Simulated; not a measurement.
# Band table of ScAg

```xyz
2
Lattice="3.4789 0.0000 0.0000 0.0000 3.4789 0.0000 0.0000 0.0000 3.4789" Properties=species:S:1:pos:R:3 pbc="T T T"
Sc    1.7395    1.7395    1.7395
Ag    0.0000    0.0000    0.0000
```

Atoms are numbered in the order listed.

The cell is COD entry 1509537, as deposited and not checked against the literature; nothing was relaxed. The listed cell was then made from it by scaling, straining or moving an atom.

These are results of an electronic-structure code, DFT, PBEsol, all-electron LAPW, scalar-relativistic, not measurements.

The runs use a Γ-centred 10×10×10 k mesh, Fermi–Dirac smearing of 0.05 eV, basis error target 0.5 meV/atom, no spin polarisation.

Path points, in fractions of the reciprocal vectors: Γ (0.000, 0.000, 0.000), X (0.000, 0.500, 0.000), M (0.500, 0.500, 0.000), R (0.500, 0.500, 0.500). Levels in eV from the Fermi level; bands 9 to 17, counted from the lowest band of the run. The gap is zero.

```
# k(1/Å) point b9 b10 b11 b12 b13 b14 b15 b16 b17
0.000 Γ -6.60 -5.41 -5.41 -4.51 -4.51 -4.51 0.51 0.51 2.50
0.181 - -6.45 -5.39 -5.36 -4.53 -4.53 -4.50 0.47 0.50 2.29
0.361 - -6.05 -5.32 -5.18 -4.58 -4.58 -4.47 0.35 0.38 1.85
0.542 - -5.54 -5.23 -4.79 -4.64 -4.64 -4.44 -0.29 0.26 1.44
0.722 - -5.24 -5.15 -4.69 -4.69 -4.41 -3.97 -1.42 0.16 1.16
0.903 X -5.16 -5.12 -4.71 -4.71 -4.40 -3.10 -2.43 0.12 1.07
1.084 - -5.15 -5.04 -4.84 -4.73 -4.45 -2.85 -2.43 0.22 1.05
1.264 - -5.17 -5.10 -4.77 -4.76 -4.58 -2.40 -2.23 0.49 0.96
1.445 - -5.34 -5.21 -4.82 -4.73 -4.41 -2.26 -1.41 0.70 0.80
1.625 - -5.50 -5.24 -4.87 -4.84 -4.13 -1.96 -0.53 0.27 0.92
1.806 M -5.55 -5.25 -4.88 -4.88 -4.03 -1.74 0.00 0.00 0.81
2.061 - -5.45 -5.23 -4.85 -4.81 -4.21 -2.36 -0.33 0.12 0.99
2.317 - -5.31 -5.16 -4.75 -4.64 -4.62 -3.75 -0.10 0.31 0.93
2.572 - -5.62 -5.17 -5.03 -4.64 -4.58 -4.52 0.32 0.43 1.21
2.828 - -6.31 -5.35 -5.31 -4.55 -4.54 -4.50 0.46 0.49 2.06
3.083 Γ -6.60 -5.41 -5.41 -4.51 -4.51 -4.51 0.51 0.51 2.50
3.396 - -6.17 -5.29 -5.29 -4.57 -4.57 -4.50 0.47 0.47 1.83
3.709 - -5.22 -4.98 -4.98 -4.73 -4.73 -4.41 0.47 0.47 1.26
4.022 - -5.14 -4.96 -4.96 -4.57 -4.57 -3.19 0.05 0.05 1.72
4.334 - -5.21 -5.12 -5.12 -4.19 -4.19 -1.77 -0.74 -0.74 2.50
4.647 R -5.17 -5.17 -5.17 -4.01 -4.01 -1.11 -1.11 -1.11 2.98
4.903 - -5.21 -5.14 -5.12 -4.19 -4.08 -1.48 -0.99 -0.80 2.52
5.158 - -5.25 -5.05 -4.96 -4.55 -4.33 -2.04 -1.01 -0.14 1.68
5.414 - -5.16 -4.91 -4.86 -4.73 -4.71 -2.34 -1.71 0.51 0.89
5.669 - -5.06 -5.04 -4.91 -4.77 -4.50 -2.64 -2.43 0.33 0.93
5.924 X -5.16 -5.12 -4.71 -4.71 -4.40 -3.10 -2.43 0.12 1.07
7.201 R -5.17 -5.17 -5.17 -4.01 -4.01 -1.11 -1.11 -1.11 2.98
7.382 - -5.21 -5.15 -5.15 -4.14 -4.01 -1.22 -1.04 -1.04 2.65
7.563 - -5.30 -5.08 -5.08 -4.48 -4.01 -1.43 -0.83 -0.83 1.97
7.743 - -5.42 -4.99 -4.99 -4.86 -4.02 -1.61 -0.51 -0.51 1.35
7.924 - -5.51 -5.14 -4.91 -4.91 -4.02 -1.71 -0.17 -0.17 0.94
8.104 M -5.55 -5.25 -4.88 -4.88 -4.03 -1.74 0.00 0.00 0.81
```

Cost: the run behind this (2 atoms in its input) took 14 s (wall time) on one thread of Arm Neoverse V1, with a peak memory of 0.35 GiB. Launch command: `dft run input.yaml --threads 1 --pin off --max-ram 3072MiB --backend cpu --events-out ev --progress --plain --runs-dir out`. The host was shared, and the program was a development build.
